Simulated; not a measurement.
## AlN with Be replacing Al, one structure, two calculations

Cell: a supercell of AlN (wurtzite type, P6_3mc) built from a structure deposited in the COD, with the ions relaxed around the defect (PBE).

```xyz
48
Lattice="9.3390 0.0000 0.0000 -3.1130 5.3919 0.0000 0.0000 0.0000 9.9620" Properties=species:S:1:pos:R:3 pbc="T T T"
Be   -0.0327    1.7823    0.0214
Al   -0.0005    1.7969    4.9608
Al   -1.5653    4.4878   -0.0074
Al   -1.5502    4.4969    4.9707
Al    3.0898    1.8007   -0.0061
Al    3.1080    1.7953    4.9763
Al    1.5418    4.4681   -0.0055
Al    1.5503    4.4890    4.9753
Al    6.2500    1.7917   -0.0060
Al    6.2320    1.7922    4.9777
Al    4.6848    4.5221   -0.0051
Al    4.6703    4.5022    4.9764
Al    1.5419    0.9093    2.4416
Al    1.5406    0.9098    7.5034
Al    0.0016    3.5764    2.4423
Al    0.0003    3.5740    7.5035
Al    4.6687    0.8978    2.4834
Al    4.6677    0.8944    7.4752
Al    3.1147    3.5959    2.4849
Al    3.1158    3.5993    7.4711
Al    7.7985    0.9085    2.4471
Al    7.8063    0.9129    7.5096
Al    6.2260    3.5935    2.4866
Al    6.2276    3.5950    7.4678
N    -0.0019    1.7964    1.8463
N     0.0024    1.7982    6.8615
N    -1.5607    4.4906    1.9009
N    -1.5490    4.4975    6.8907
N     3.1169    1.8004    1.9030
N     3.1081    1.7966    6.8888
N     1.5608    4.4948    1.9036
N     1.5497    4.4870    6.8867
N     6.2221    1.7986    1.9031
N     6.2337    1.7916    6.8899
N     4.6708    4.4901    1.9040
N     4.6727    4.5052    6.8869
N     1.5551    0.8996    4.3719
N     1.5095    0.9224    9.4054
N    -0.0009    3.5922    4.3714
N    -0.0053    3.5384    9.4054
N     4.6693    0.8982    4.3965
N     4.6673    0.8927    9.3798
N     3.1142    3.5957    4.3967
N     3.1238    3.6055    9.3744
N     7.7847    0.9006    4.3724
N     7.8449    0.9364    9.4098
N     6.2270    3.5944    4.3994
N     6.2208    3.5901    9.3689
```

Sites (sets of like atoms) are named by element and the number of their first atom in this list.

First run. Computed with an electronic-structure code: DFT, PBE, plane waves and PAW, scalar-relativistic, collinear spin, 420 eV cutoff, Γ-centred 3×4×2 k-points, Fermi–Dirac smearing 0.01 eV. Start moments as typed (μB): 1 on each Be, none on the rest.

```tsv
site	atom	V_zz (10²¹ V/m²)	η	m (μB)
Be	1	-0.17	0.29	0.00
N25	25	1.26	0.51	0.01
N26	26	-0.30	0.89	0.00
N27	27	0.33	0.73	0.01
N28	28	0.69	0.53	0.00
N37	37	0.63	0.13	0.00
N38	38	1.39	0.92	0.04
N39	39	0.63	0.15	0.00
N40	40	-1.35	0.98	0.04
N42	42	-0.15	0.75	0.00
N44	44	-0.21	0.87	0.00
N45	45	0.56	0.12	0.00
N46	46	0.59	0.76	0.01
N48	48	-0.39	0.70	0.01
```

Second run. The same atoms and settings, except that the functional is r2SCAN and the cutoff is 500 eV.

Problem. Given the first result, estimate the second.

Solution. 

| site | atom | V_zz | η | change of V_zz | m (μB) |
| --- | --- | --- | --- | --- | --- |
| Be | 1 | -0.17 | 0.24 | 0.00 | 0.00 |
| N25 | 25 | 1.54 | 0.31 | +0.28 | 0.03 |
| N26 | 26 | 0.35 | 0.72 | – | 0.01 |
| N27 | 27 | 0.40 | 0.37 | +0.07 | 0.01 |
| N28 | 28 | 0.77 | 0.41 | +0.08 | 0.01 |
| N37 | 37 | 0.71 | 0.07 | +0.08 | 0.00 |
| N38 | 38 | -1.34 | 1.00 | – | 0.07 |
| N39 | 39 | 0.71 | 0.09 | +0.08 | 0.00 |
| N40 | 40 | -1.37 | 0.88 | -0.02 | 0.07 |
| N42 | 42 | -0.16 | 0.95 | -0.01 | 0.01 |
| N44 | 44 | -0.21 | 0.89 | 0.00 | 0.01 |
| N45 | 45 | 0.61 | 0.08 | +0.05 | 0.00 |
| N46 | 46 | 0.69 | 0.32 | +0.10 | 0.02 |
| N48 | 48 | 0.38 | 0.84 | – | 0.01 |

The largest change of V_zz along a kept axis is on N25, from 1.26 to 1.54. Where |V_zz| stays above 0.1 and the axes keep their order, η moves most on N46, from 0.76 to 0.32. On N38, N48, N26 the largest principal value lies along another axis in the second run, so the two V_zz can't be compared directly. The table leaves out 34 of the 48 sites, with |V_zz| up to 1.30; their tensors move by 0.06 at most along any direction. The statements above cover all sites. The absolute magnetisation of the cell goes from 0.2 to 0.4 μB.

The defect repeats with the cell of 48 atoms, so it feels its images: sites between two images don't show the values beside a lone defect, and zeros or small values of η there can come from the images' arrangement. Al and N carry a gradient in the pure host already, so the values there aren't the defect's effect alone. The defect cell has no gap above 0.1 eV on its mesh, so the values can hang on the smearing and the k-mesh. The run lost most of its start moments on Be; a state with other moments may lie lower.
For the first run: The centre was started off its lattice site, so that it could distort.
For the second run: The program didn't check the stability of this electronic state in full, so a lower one may lie near. With these PAW files V_zz is typically within 2 to 3 % of all-electron values, but misses above 10 % occur on Al.

Run times: of two timed runs behind this (inputs of 48 atoms), the shorter took 4.1 min of wall time and the longer 11 min, on 4 threads of Arm Neoverse V2. Launch command: `dft run input.yaml --threads 4 --pin off --max-ram 10240MiB --backend cpu --events-out ev --progress --plain --runs-dir out`. The machines were shared, so the times are rough. The program was a development build.
